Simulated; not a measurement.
# Computed properties of MnRh

```
Mn Rh
1.0
     3.04400    0.00000    0.00000
     0.00000    3.04400    0.00000
     0.00000    0.00000    3.04400
Mn Rh
1 1
Direct
  0.00000 0.00000 0.00000
  0.50000 0.50000 0.50000
```

Atoms are numbered in the order listed.

The cell is COD entry 1522186, as deposited and not checked against the literature; nothing was relaxed.

The magnetic state is the one reached from the start moments; no search over orders was made, so it needn't be the ground state.

Levels of theory: DFT, PBE, all-electron LAPW, scalar-relativistic; DFT, PBE, PAW with the program's default frozen-core files, scalar-relativistic; DFT, PBE, all-electron PAW with datasets made for the crystal, scalar-relativistic.

For LAPW: a Γ-centred 11×11×11 k mesh, Fermi–Dirac smearing of 0.03 eV, basis error target 0.25 meV/atom, spin-polarised from start moments Mn1 4 μB. PAW takes a cutoff of 420 eV at this cell. The crystal-made all-electron datasets (AE datasets) take a cutoff of 280 eV at this cell. The runs share mesh, smearing and spin set-up. Values come from LAPW unless marked.

```yaml
Pressure_at_this_cell: -21.9 kbar
Band_gap: "none: bands cross the Fermi level, a metal"
Moment_of_the_cell: 4.06 μB
Moments_in_the_spheres: Mn1 3.53, Rh2 0.51 μB
Density_of_states_at_the_Fermi_level_0.2_eV_bin: 1.57 states/eV per cell
Löwdin_charges_with_0.28_e_of_the_cell_spilling_out_of_the_atomic_basis_so_their_sizes_and_signs_hang_on_that_basis: Mn1 0.55, Rh2 -0.27 e
Bader_charges_from_the_PAW_run: Mn1 +0.72, Rh2 -0.72 e
Contact_hyperfine_fields_crystal-made_datasets: Mn1 -19.0, Rh2 -41.9 T, core polarisation included, positive along the moment of the spin-up electrons
Volume_per_atom: 14.10 Å³
```

Run times: 3 timed runs behind this (inputs of 2 atoms) took 18 to 42 s of wall time each, on one thread (processor not recorded). The program was a development build.
